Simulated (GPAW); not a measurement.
# TiPd (P4/mmm) in GPAW: further runs

The runs below take TiPd through band structure, equation of state, with PBEsol, LDA.

Program: GPAW 26.7.0. These are calculated values, not measurements. Logs are shortened: lines on timing, memory, paths and dates and some standing lists are left out, and cuts for length are marked. The log counts tension as positive stress, the text compression.

**1. Starting point**

Symmetry: P4/mmm, No. 123, tetragonal system. The conventional cell has a = 2.815 Å, b = 2.815 Å, c = 3.866 Å, α = 90.00°, β = 90.00°, γ = 90.00°. Pd (site symmetry 4/mmm) has 8 Ti at 2.77 Å and 4 Pd at 2.81 Å as nearest neighbours. Ti (site symmetry 4/mmm) is surrounded by 8 Pd at 2.77 Å and 4 Ti at 2.81 Å.

The cell comes from a database or a generator and needn't be the stable form of this composition.

**2. Band structure, PBEsol**

run.py

```python
from ase import Atoms
from ase.dft.bandgap import bandgap
from ase.io import write
from ase.units import GPa
from gpaw import GPAW, PW, setup_paths

setup_paths.insert(0, '.')

atoms = Atoms(['Pd', 'Ti'],
              cell=[[2.81470904, 0.0, 0.0],
                    [0.0, 2.81470904, 0.0],
                    [0.0, 0.0, 3.86576424]],
              scaled_positions=[[0.5, 0.5, 0.5],
                                [0.0, 0.0, 0.0]],
              pbc=True)

calc = GPAW(mode=PW(600),
            xc='PBEsol',
            kpts={'size': (8, 8, 6), 'gamma': True},
            occupations={'name': 'fermi-dirac', 'width': 0.05},
            nbands=27,
            convergence={'density': 1e-05, 'energy': 1e-05},
            maxiter=150,
            txt='gpaw.txt')
atoms.calc = calc
energy = atoms.get_potential_energy()
forces = atoms.get_forces()
stress = atoms.get_stress()
calc.write('gs.gpw')
write('result.traj', atoms)
print(f'Energy: {energy:.6f} eV')
print('Forces (eV/A):')
print(forces.round(4))
print('Stress (GPa):', (stress / GPa).round(3))
print('Fermi level:', round(calc.get_fermi_level(), 4), 'eV')
print(f'Gap: {bandgap(calc)[0]:.4f} eV, direct: {bandgap(calc, direct=True)[0]:.4f} eV')

path = atoms.cell.bandpath('GXMGZRAZ,XR,MA', npoints=100, eps=1e-4)
bs_calc = calc.fixed_density(kpts=path, symmetry='off', nbands=39,
                             convergence={'bands': 'CBM+6.0', 'eigenstates': 1e-6}, txt='bands.txt')
bs = bs_calc.band_structure()
bs.write('bs.json')
print(f'Gap on the path: {bandgap(bs_calc)[0]:.4f} eV')
```

Potentials or basis: PAW data sets generated in the run's folder for this functional, pw.

Run with:

```bash
$ gpaw-setup -f PBEsol Pd Ti
$ OMP_NUM_THREADS=1 python run.py
```

gpaw.txt:

```text
__  _  _
 | _ |_)|_||  |
 |__||  | ||/\| - 26.7.0

Input parameters:
  mode=PW(ecut=600.0),
  convergence={'density': 1e-05, 'energy': 1e-05},
  kpts=MonkhorstPack(size=(8, 8, 6), gamma=True),
  maxiter=150,
  nbands=27,
  occupations=Occupations(name='fermi-dirac', width=0.05),
  xc=XC(name='PBEsol')

Diagonalizing LCAO Hamiltonian
Converting LCAO to pw mode
   .------.
  /|      |
 * |      |
 | | Pd   |
 | |      |
 | .------.
 |/      /
 Ti-----*

Atoms  # Å, Bohr magnetons
|   | symbol |        x |        y |        z |    initial magnetic moments |
|---|--------|----------|----------|----------|-----------------------------|
| 0 |     Pd | 1.407355 | 1.407355 | 1.932882 | ( 0.0000,  0.0000,  0.0000) |
| 1 |     Ti | 0.000000 | 0.000000 | 0.000000 | ( 0.0000,  0.0000,  0.0000) |

Unit cell  # Å
| periodic |        x |        y |        z |  lengths |    angles |
|----------|----------|----------|----------|----------|-----------|
|      yes | 2.814709 | 0.000000 | 0.000000 | 2.814709 | 90.000000 |
|      yes | 0.000000 | 2.814709 | 0.000000 | 2.814709 | 90.000000 |
|      yes | 0.000000 | 0.000000 | 3.865764 | 3.865764 | 90.000000 |

Number of symmetries: 16
Symmetry operations  # r_c * U_cc + t_c -> r_c
|    | kind |            matrix            |
|----|------|------------------------------|
|  0 |  E   |  1, 0, 0,  0, 1, 0,  0, 0, 1 |
|  1 |  σ   |  1, 0, 0,  0, 1, 0,  0, 0,-1 |
|  2 |  σ   |  1, 0, 0,  0,-1, 0,  0, 0, 1 |
|  3 |  C2  |  1, 0, 0,  0,-1, 0,  0, 0,-1 |
|  4 |  σ   |  0, 1, 0,  1, 0, 0,  0, 0, 1 |
|  5 |  C2  |  0, 1, 0,  1, 0, 0,  0, 0,-1 |
|  6 |  C4  |  0, 1, 0, -1, 0, 0,  0, 0, 1 |
|  7 |  S4  |  0, 1, 0, -1, 0, 0,  0, 0,-1 |
|  8 |  C4  |  0,-1, 0,  1, 0, 0,  0, 0, 1 |
|  9 |  S4  |  0,-1, 0,  1, 0, 0,  0, 0,-1 |
| 10 |  σ   |  0,-1, 0, -1, 0, 0,  0, 0, 1 |
| 11 |  C2  |  0,-1, 0, -1, 0, 0,  0, 0,-1 |
| 12 |  σ   | -1, 0, 0,  0, 1, 0,  0, 0, 1 |
| 13 |  C2  | -1, 0, 0,  0, 1, 0,  0, 0,-1 |
| 14 |  C2  | -1, 0, 0,  0,-1, 0,  0, 0, 1 |
| 15 |  i   | -1, 0, 0,  0,-1, 0,  0, 0,-1 |

BZ-sampling:
  Number of BZ points: 384
  Number of IBZ points: 60

  Monkhorst-Pack size: [8, 8, 6]
  Monkhorst-Pack shift: [0.0625, 0.0625, 0.08333333333333333]

K-points  # in reciprocal-cell coordinates
|     |                                coordinates |     weight |
|-----|--------------------------------------------|------------|
|   0 | (  0.00000000,   0.00000000,   0.00000000) | 0.00260417 |
|   1 | (  0.00000000,   0.00000000,   0.16666667) | 0.00520833 |
|   2 | (  0.00000000,   0.00000000,   0.33333333) | 0.00520833 |
|   3 | (  0.00000000,   0.00000000,   0.50000000) | 0.00260417 |
|   4 | (  0.12500000,   0.00000000,   0.00000000) | 0.01041667 |
|   5 | (  0.12500000,   0.00000000,   0.16666667) | 0.02083333 |
|   6 | (  0.12500000,   0.00000000,   0.33333333) | 0.02083333 |
|   7 | (  0.12500000,   0.00000000,   0.50000000) | 0.01041667 |
|   8 | (  0.12500000,   0.12500000,   0.00000000) | 0.01041667 |
|   9 | (  0.12500000,   0.12500000,   0.16666667) | 0.02083333 |
| ... |                                            |            |
|  59 | (  0.50000000,   0.50000000,   0.50000000) | 0.00260417 |

Plane wave coefficients: 1039
Cutoff: 600.0 eV

Spin-components: 1 (collinear spins)
Bands:           27
Projectors:      12
Spin-degeneracy: 2
Datatype:        complex128

Parallelization:
  kpt:    1
  domain: 1
  band:   1

Density:
  Valence electrons: 28.0
  Components: 1
  Grid points: [16 16 24]
  Charge: 0.0  # |e|

Potential:
  Grid points: [16 16 24]

species:
  Pd:
    name:    Palladium
    Z:       46.0
    valence: 16
    core:    30
    charge:  0.0  # [|e|]
    compensation charges:
      type: gauss
      rc: 0.38  # [Å]
      lmax: 2
    cutoffs:
      filter: 2.38  # [Å]
      core: 2.28  # [Å]
    projectors
    | kind |    occ | energy [eV] | rcut [Å] |
    |------|--------|-------------|----------|
    |   5s |  0.000 |      -3.290 |    1.228 |
    |   4p |  6.000 |     -51.151 |    1.360 |
    |   5p |  0.000 |      -0.235 |    1.360 |
    |   4d | 10.000 |      -4.049 |    1.228 |
    |    s |        |      23.922 |    1.228 |
    |    d |        |      23.162 |    1.228 |

    Using partial waves for Pd as LCAO basis

  Ti:
    name:    Titanium
    Z:       22.0
    valence: 12
    core:    10
    charge:  0.0  # [|e|]
    compensation charges:
      type: gauss
      rc: 0.38  # [Å]
      lmax: 2
    cutoffs:
      filter: 2.23  # [Å]
      core: 1.02  # [Å]
    projectors
    | kind |    occ | energy [eV] | rcut [Å] |
    |------|--------|-------------|----------|
    |   3s |  2.000 |     -62.441 |    1.270 |
    |   4s |  2.000 |      -4.477 |    1.270 |
    |   3p |  6.000 |     -38.776 |    1.058 |
    |   4p |  0.000 |      -1.449 |    1.058 |
    |   3d |  2.000 |      -4.275 |    1.058 |
    |    d |        |      22.937 |    1.058 |

    Using partial waves for Ti as LCAO basis

Reference energy: -160358.347833  # eV

eigensolver:
  PPCG
  Converge bands: occupied
  niter=2

density mixing:
  MSR1-Mixer
  Pratt-step length: 0.05
  Maximum mixing coefficient: 0.75
  Old densities: 10
  SVD Regularization: 0.005
  Good broyden scale: 1.0
  Trust region scale: 1.0
  Backstep threshold: 4.0
  History deletion threshold: 6.0
  Fourier metric: weight=20.0, sigma=0.015

occupation numbers:
  Fermi-Dirac:
    width: 0.0500  # eV

poisson solver:
  ecut: 4800.0  # eV

xc functional:
  name: PBEsol with 2 nearest neighbor stencil

convergence criteria:
- Maximum integral of absolute [dens]ity change: 1e-05 electrons / valence electron
- Maximum [total energy] change in last 3 cyles: 1e-05 eV / valence electron
- Maximum integral of absolute [eigenst]ate change: 4e-08 eV^2 / valence electron
maximum number of iterations: 150

SCF iterations
|iter     | |      energy | eigst |  dens |
|---------|-|-------------|-------|-------|
|iter:   1| |  -19.816891 | +0.16 |       |
|iter:   2| |  -14.835708 | -1.43 | -0.63 |
|iter:   3| |  -13.555946 | -1.79 | -0.98 |
|iter:   4| |  -12.984309 | -1.52 | -1.19 |
|iter:   5| |  -12.899642 | -3.05 | -1.65 |
|iter:   6| |  -12.869082 | -3.21 | -1.90 |
|iter:   7| |  -12.867071 | -3.68 | -2.23 |
|iter:   8| |  -12.864374 | -4.37 | -2.46 |
|iter:   9| |  -12.864305 | -5.67 | -3.11 |
|iter:  10| |  -12.864279c| -5.87 | -3.36 |
|iter:  11| |  -12.864278c| -8.04c| -4.37 |
|iter:  12| |  -12.864278c| -8.29c| -4.99 |
|iter:  13| |  -12.864278c| -9.08c| -5.95c|

Converged in 13 steps
Energy contributions relative to reference atoms: (reference = -160358.347833)

Energy contributions:
  Kinetic:          -3.973793
  Coulomb:          -1.877770
  Zero:             -0.051705
  External:          0.000000
  Xc:               -6.949835
  Entropy:          -0.022349
  Spinorbit:         0.000000
  ----------------------------
  Free energy:     -12.875453
  Extrapolated:    -12.864278

dipole moment: (-8.986897, -8.986897, -12.342741)  # |e|*Ang

Fermi level: 9.895
Eigenvalues  # (at kpt = [0.000, 0.000, 0.000])
| band index |      eig [eV] | occ [0-2] |
|------------|---------------|-----------|
|          0 |       -46.914 |     2.000 |
|        ... |               |           |
|          6 |       -22.989 |     2.000 |
|          7 |         2.556 |     2.000 |
|          8 |         4.516 |     2.000 |
|          9 |         4.704 |     2.000 |
|         10 |         6.966 |     2.000 |
|         11 |         6.966 |     2.000 |
[... 8 lines left out ...]
|         20 |        21.940 |     0.000 |
|         21 |        21.940 |     0.000 |
|        ... |               |           |
|         26 |        30.632 |     0.000 |

No gap
No difference between direct/indirect transitions

Forces  # eV/Ang
|       x |       y |       z |
|---------|---------|---------|
| 0.00000 | 0.00000 | 0.00000 |  # Pd   0
| 0.00000 | 0.00000 | 0.00000 |  # Ti   1

Stress tensor  # eV/Ang^3
|        x |        y |        z |
|----------|----------|----------|
| 0.021700 | 0.000000 | 0.000000 |
| 0.000000 | 0.021700 | 0.000000 |
| 0.000000 | 0.000000 | 0.027918 |

# Writing to gs.gpw (mode='')
```

Wall time 67 s (1 thread of Arm Neoverse V1, shared host); peak memory 0.28 GiB.

Results:

| Quantity | Value |
| --- | --- |
| Free energy | -12.8755 eV |
| Pressure | -3.8 GPa |
| Band gap along the path | none (metal or under the smearing width) |

Levels at the corners of the path, in eV from the Fermi level:
```tsv
point	band 12	band 13	band 14	band 15	band 16	band 17
Γ	-2.93	-1.86	-0.49	0.61	2.72	2.72
X	-2.72	-2.41	-0.85	-0.51	1.17	1.36
M	-0.91	0.41	2.29	2.29	2.48	2.48
Γ	-2.93	-1.86	-0.49	0.61	2.72	2.72
Z	-2.66	-2.66	-1.79	-1.10	1.03	1.69
R	-2.88	-0.05	0.04	0.20	0.45	2.18
A	-2.23	-1.09	-1.09	-0.91	2.03	3.84
Z	-2.66	-2.66	-1.79	-1.10	1.03	1.69
X	-2.72	-2.41	-0.85	-0.51	1.17	1.36
R	-2.88	-0.05	0.04	0.20	0.45	2.18
M	-0.91	0.41	2.29	2.29	2.48	2.48
A	-2.23	-1.09	-1.09	-0.91	2.03	3.84
```

**3. Band structure, LDA**

run.py: that of step 2 with these lines changed.

```diff
@@ -4,5 +4,3 @@
 from ase.units import GPa
-from gpaw import GPAW, PW, setup_paths
-
-setup_paths.insert(0, '.')
+from gpaw import GPAW, PW
 
@@ -17,3 +15,3 @@
 calc = GPAW(mode=PW(600),
-            xc='PBEsol',
+            xc='LDA',
             kpts={'size': (8, 8, 6), 'gamma': True},
```

Potentials or basis: the program's PAW data sets (release 1.2.1) made for this functional, pw.

Run with:

```bash
$ OMP_NUM_THREADS=1 python run.py
```

gpaw.txt:

```text
__  _  _
 | _ |_)|_||  |
 |__||  | ||/\| - 26.7.0

Input parameters:
  mode=PW(ecut=600.0),
  convergence={'density': 1e-05, 'energy': 1e-05},
  kpts=MonkhorstPack(size=(8, 8, 6), gamma=True),
  maxiter=150,
  nbands=27,
  occupations=Occupations(name='fermi-dirac', width=0.05),
  xc=XC(name='LDA')

Diagonalizing LCAO Hamiltonian
Converting LCAO to pw mode
   .------.
  /|      |
 * |      |
 | | Pd   |
 | |      |
 | .------.
 |/      /
 Ti-----*

Atoms  # Å, Bohr magnetons
|   | symbol |        x |        y |        z |    initial magnetic moments |
|---|--------|----------|----------|----------|-----------------------------|
| 0 |     Pd | 1.407355 | 1.407355 | 1.932882 | ( 0.0000,  0.0000,  0.0000) |
| 1 |     Ti | 0.000000 | 0.000000 | 0.000000 | ( 0.0000,  0.0000,  0.0000) |

Unit cell  # Å
| periodic |        x |        y |        z |  lengths |    angles |
|----------|----------|----------|----------|----------|-----------|
[... 171 lines left out ...]
|iter:  12| |  -13.799973c| -8.25c| -5.00c|

Converged in 12 steps
Energy contributions relative to reference atoms: (reference = -160272.027157)

Energy contributions:
  Kinetic:          -3.670368
  Coulomb:          -1.934709
  Zero:             -0.117106
  External:          0.000000
  Xc:               -8.066611
  Entropy:          -0.022354
  Spinorbit:         0.000000
  ----------------------------
  Free energy:     -13.811150
  Extrapolated:    -13.799973

dipole moment: (-8.998887, -8.998887, -12.359208)  # |e|*Ang

Fermi level: 9.703
Eigenvalues  # (at kpt = [0.000, 0.000, 0.000])
| band index |      eig [eV] | occ [0-2] |
|------------|---------------|-----------|
|          0 |       -46.749 |     2.000 |
|        ... |               |           |
|          6 |       -23.026 |     2.000 |
|          7 |         2.396 |     2.000 |
|          8 |         4.342 |     2.000 |
|          9 |         4.515 |     2.000 |
|         10 |         6.779 |     2.000 |
|         11 |         6.779 |     2.000 |
[... 8 lines left out ...]
|         20 |        21.744 |     0.000 |
|         21 |        21.744 |     0.000 |
|        ... |               |           |
|         26 |        30.466 |     0.000 |

No gap
No difference between direct/indirect transitions

Forces  # eV/Ang
|        x |       y |       z |
|----------|---------|---------|
| -0.00000 | 0.00000 | 0.00000 |  # Pd   0
| -0.00000 | 0.00000 | 0.00000 |  # Ti   1

Stress tensor  # eV/Ang^3
|        x |        y |        z |
|----------|----------|----------|
| 0.054315 | 0.000000 | 0.000000 |
| 0.000000 | 0.054315 | 0.000000 |
| 0.000000 | 0.000000 | 0.060895 |

# Writing to gs.gpw (mode='')
```

stdout:

```text
Energy: -13.799973 eV
Forces (eV/A):
[[-0.  0.  0.]
 [-0.  0.  0.]]
Stress (GPa): [8.702 8.702 9.757 0.    0.    0.   ]
Fermi level: 9.7029 eV
Gap: 0.0000 eV, direct: 0.0000 eV
Gap on the path: 0.0000 eV
```

bands.txt:

```text
Diagonalizing LCAO Hamiltonian
Converting LCAO to pw mode
convergence criteria:
- Maximum integral of absolute [eigenst]ate change: 1e-06 eV^2 / valence electron
maximum number of iterations: 150

SCF iterations
|iter     | |      energy | eigst |  dens |
|---------|-|-------------|-------|-------|
|iter:   1| |             | +0.30 |       |
|iter:   2| |             | -1.75 |       |
|iter:   3| |             | -4.01 |       |
|iter:   4| |             | -5.95 |       |
|iter:   5| |             | -7.01c|       |
SCF steps: 5
  __  _  _
 | _ |_)|_||  |
 |__||  | ||/\| - 26.7.0

Input parameters:
  mode=PW(ecut=600.0),
  convergence={'bands': 'CBM+6.0', 'eigenstates': 1e-06},
  gpts=array([16, 16, 24]),
  kpts=KPoints(kpts=array([[0.        , 0.        , 0.        ],
         [0.        , 0.05      , 0.        ],
         [0.        , 0.1       , 0.        ],
         [0.        , 0.15      , 0.        ],
         [0.        , 0.2       , 0.        ],
         [0.        , 0.25      , 0.        ],
         [0.        , 0.3       , 0.        ],
[... 77 lines left out ...]
         [0.        , 0.5       , 0.125     ],
         [0.        , 0.5       , 0.1875    ],
         [0.        , 0.5       , 0.25      ],
[... 10 lines left out ...]
         [0.5       , 0.5       , 0.375     ],
         [0.5       , 0.5       , 0.4375    ],
         [0.5       , 0.5       , 0.5       ]])),
  maxiter=150,
  nbands=39,
  occupations=Occupations(name='fermi-dirac', width=0.05),
  symmetry=Symmetry(point_group=False, time_reversal=False),
  xc=XC(name='LDA')
```

Run time: 60 s. Hardware: 1 thread of Arm Neoverse V1, shared host; peak memory 0.28 GiB.

Results:

```
Free energy             : -13.8111 eV
Pressure                : -9.1 GPa
Band gap along the path : none (metal or under the smearing width)
```

Levels at the corners of the path, in eV from the Fermi level:
```
point  band 10  band 11  band 12  band 13  band 14  band 15  band 16  band 17  band 18  band 19
    Γ    -5.19    -2.92    -2.92    -1.85    -0.49     0.60     2.70     2.70     2.96     3.09
    X    -3.98    -2.88    -2.68    -2.40    -0.85    -0.52     1.18     1.33     2.14     4.67
    M    -4.84    -4.79    -0.90     0.41     2.28     2.28     2.52     2.52     2.55     3.83
    Γ    -5.19    -2.92    -2.92    -1.85    -0.49     0.60     2.70     2.70     2.96     3.09
    Z    -4.18    -2.65    -2.65    -2.65    -1.78    -1.10     1.00     1.67     1.67     2.83
    R    -3.21    -3.18    -2.87    -0.06     0.04     0.26     0.53     2.16     2.70     2.82
    A    -4.21    -2.44    -2.21    -1.09    -1.09    -0.90     1.99     3.83     8.48     8.52
    Z    -4.18    -2.65    -2.65    -2.65    -1.78    -1.10     1.00     1.67     1.67     2.83
    X    -3.98    -2.88    -2.68    -2.40    -0.85    -0.52     1.18     1.33     2.14     4.67
    R    -3.21    -3.18    -2.87    -0.06     0.04     0.26     0.53     2.16     2.70     2.82
    M    -4.84    -4.79    -0.90     0.41     2.28     2.28     2.52     2.52     2.55     3.83
    A    -4.21    -2.44    -2.21    -1.09    -1.09    -0.90     1.99     3.83     8.48     8.52
```

**4. Equation of state, LDA**

run.py

```python
from ase import Atoms
from ase.eos import EquationOfState
from ase.io import Trajectory
from ase.units import GPa
from gpaw import GPAW, PW

atoms = Atoms(['Pd', 'Ti'],
              cell=[[2.81470904, 0.0, 0.0],
                    [0.0, 2.81470904, 0.0],
                    [0.0, 0.0, 3.86576424]],
              scaled_positions=[[0.5, 0.5, 0.5],
                                [0.0, 0.0, 0.0]],
              pbc=True)

traj = Trajectory('eos.traj', 'w')
volumes, energies = [], []
for x in [0.94, 0.96, 0.98, 1.0, 1.02, 1.04, 1.06]:
    a = atoms.copy()
    a.set_cell(atoms.cell * x**(1 / 3), scale_atoms=True)
    calc = GPAW(mode=PW(600),
                xc='LDA',
                kpts={'size': (8, 8, 6), 'gamma': True},
                occupations={'name': 'fermi-dirac', 'width': 0.05},
                nbands=27,
                convergence={'density': 1e-05, 'energy': 1e-05},
                maxiter=150,
                txt=f'eos-{x:.2f}.txt')
    a.calc = calc
    energies.append(a.get_potential_energy(force_consistent=True))
    volumes.append(a.get_volume())
    p = -a.get_stress()[:3].mean() / GPa
    calc.write(f'eos-{x:.2f}.gpw')
    traj.write(a)
    print(f'{x:.2f} {volumes[-1]:10.4f} A^3 {energies[-1]:14.6f} eV {p:9.3f} GPa', flush=True)

v0, e0, B = EquationOfState(volumes, energies, eos='birchmurnaghan').fit()
print(f'V0 = {v0:.4f} A^3, E0 = {e0:.6f} eV, B0 = {B / GPa:.2f} GPa')
```

Run with:

```bash
$ OMP_NUM_THREADS=1 python run.py
```

Run time: 4.4 min. Hardware: 1 thread of Arm Neoverse V1, shared host; peak memory 0.26 GiB.

The run converged. Its results:

- Equilibrium volume: 14.56 Å³/atom
- Bulk modulus at fixed shape and positions: 190 GPa
- Pressure derivative of the bulk modulus: 4.7

Energy against volume, from the lowest point:
```
volume (Å³/atom)  energy (meV/atom)
          14.395               0.33
          14.701               0.00
          15.007               6.94
          15.313              20.28
          15.620              39.39
          15.926              63.48
          16.232              92.14
```

Caveat: the cell was scaled at fixed shape and fractional positions, which overstates the stiffness of a crystal with free parameters, most of all of layers and chains.

**5. The runs side by side**

```tsv
task	level	potentials or basis	band path	band points	pressure (GPa)
band structure	PBEsol	PAW data sets generated in the run's folder for this functional, pw	GXMGZRAZ,XR,MA	100	-3.8
band structure	LDA	the program's PAW data sets (release 1.2.1) made for this functional, pw	GXMGZRAZ,XR,MA	100	-9.1
equation of state	LDA	the program's PAW data sets (release 1.2.1) made for this functional, pw	-	-	-
```

Alike in all rows: no spin polarisation; cell as given; k mesh 8 × 8 × 6; cutoff (eV) 600; smearing fermi-dirac 0.05 eV.

Caveats: the cell was scaled at fixed shape and fractional positions, which overstates the stiffness of a crystal with free parameters, most of all of layers and chains (some runs).

Absolute energies hang on the potentials; compare differences alone.
